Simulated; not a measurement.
**Turning moments in Cr₃B₄**

Cr₃B₄ is taken as a measured crystal structure (space group Immm), 7 atoms in the cell. Sizeable forces remain on the atoms, so the positions aren't those of the computed minimum. Source: COD entry 1511725, which need not be the ambient phase.

```xyz
7
Lattice="-1.4760 1.4930 6.5100 1.4760 -1.4930 6.5100 1.4760 1.4930 -6.5100" Properties=species:S:1:pos:R:3 pbc="T T T"
Cr    0.0000    0.0000   10.5970
Cr    0.0000    0.0000    2.4230
B     0.0000    0.0000    8.3237
B     0.0000    0.0000    4.6963
Cr    1.4760    0.0000    0.0000
B     0.0000    1.4930    0.8450
B     1.4760    0.0000    5.6650
```

Site labels below count the atoms in this order, from 1.

These are results of DFT, PBE, PAW, plane waves, scalar-relativistic in a development build ahead of 0.2.0, not measurements.

```yaml
Plane-wave_cutoff: 420 eV
k-point_mesh: 3×3×4 (Γ-centred)
Occupations: Gaussian smearing, 0.05 eV
Valence_electrons: 54
```

The total moment includes the space between the atomic spheres.

A small moment in a metal is sensitive to the mesh and the smearing.

The mesh is coarse, so energy differences (and at times their sign) aren't converged. The mesh has less symmetry than the lattice, which lowers the symmetry of the run.

Spins are non-collinear (multicollinear form of the functional); moments are vectors (x, y, z) in μB. Without spin–orbit coupling a common rotation of all moments costs nothing, so only their relative directions matter.

A converged state need not be the lowest one of the cell; “lowest” counts the 11 runs made.

The run was started with:
```sh
dft run input.yaml --threads 4 --pin off --max-ram 9216MiB --backend cpu --events-out ev --progress --plain --runs-dir out
```

Machine: 4 threads of Arm Neoverse V2, with other jobs on the host.

A converged run took 18 to 41 s.

Problem. Start Cr1 (0.11, -2.84, 0.96), Cr2 (1.46, 1.83, 1.88), Cr5 (0.92, -2.33, 1.66); moments in random directions, preconditioner LDOS. What happens?

Solution. It converges in 27 iterations: sizes Cr1 0.23, Cr2 0.23, Cr5 0.36 μB (all parallel), net moment 0.87 μB, no gap; the program warns that the starting moments weren't kept; none of the 11 converged runs lies measurably lower.
